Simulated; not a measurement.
Level of theory: DFT PBE, scalar-relativistic, plane waves, PAW. Settings: cutoff 420 eV, Γ-centred meshes no coarser than 0.19 Å⁻¹ for metals and 0.3 Å⁻¹ for insulators (2π included), Gaussian smearing.

These are static lattice energies at zero pressure. Larger cells and other orderings weren't all tried, so the list isn't exhaustive. For metals, differences of a few meV/atom aren't resolved. No run is spin-polarised.

5 distinct structures were compared, and only named types are asked about.

**Question.** Which is lower for Cs₃O, the A15 or the Li3N structure, and by how much?

**Answer.** The Li3N structure, by 529 meV/atom. It takes 47.3 Å³/atom against 43.3.

Timing: 7 of the runs behind this took 47 s to 7.2 min of wall time each (median 95 s), on one thread of various Arm Neoverse and Intel Xeon processors (where recorded). Some shared hosts; development build.
